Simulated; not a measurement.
**InTe**

The computed numbers are results of PBEsol, scalar-relativistic (no spin polarisation) in a plane-wave PAW code at 420 eV, 10×10×10 k-mesh, Gaussian smearing of 0.05 eV; PAW files: the program's generated set soft_2.

```xyz
2
Lattice="0.0000 3.0794 3.0794 3.0794 0.0000 3.0794 3.0794 3.0794 0.0000" Properties=species:S:1:pos:R:3 pbc="T T T"
In    0.0000    0.0000    0.0000
Te    3.0794    3.0794    3.0794
```

The chain of runs began from a cell as deposited in COD, expanded in volume.

Cell and atoms are those of this level's equilibrium.

The cell has space group Fm-3m (read at 0.01 Å). In it the stress is -0.06, -0.06, -0.06, 0.00, 0.00, 0.00 GPa and the largest force component 0.000 eV/Å. Each change below starts from this cell, without further relaxation. Stress is in GPa, positive in compression, in the order xx, yy, zz, yz, xz, xy; energies are counted from the cell above and are free energies with the smearing's entropy, which match forces and stress in a metal.

Task: What happens when atom 1 (In) is moved by 0.02 Å along y?

Result: The energy changes by 0.4 meV per cell, and the force on it along the shift is -0.0354 eV/Å (−F/u = 1.77 eV/Å²). Stress: -0.07, -0.04, -0.07, 0.00, 0.00, 0.00.
| atom | Fx (eV/Å) | Fy | Fz |
| --- | --- | --- | --- |
| In1 | 0.000 | -0.035 | 0.000 |
| Te2 | 0.000 | 0.035 | 0.000 |

Task: What stress follows from an engineering strain of 1 % in zz, atoms carried along?

Result: -0.29, -0.29, -0.99, 0.00, 0.00, 0.00 GPa; the energy changes by 1.9 meV per cell.
The change of the stress over the strain gives a clamped-atom stiffness of about 93 GPa for this component, a secant value that lies under the elastic constant in tension and over it in compression, by several per cent for each per cent of strain.
In a harmonic crystal the energy would rise by V(½Cε² − σ₀ε), with σ₀ the stress of the unstrained cell, = 1.9 meV, which matches.

For elements this heavy, spin–orbit coupling would shift levels and gaps; it isn't included here. The cell is a metal with an odd number of electrons, and spin polarisation wasn't tried.

Run times: 3 timed runs behind this (PBEsol single point; inputs of 2 atoms) took 2.7 to 4.3 s of wall time each, on 4 threads (processor not recorded). The program was a development build.
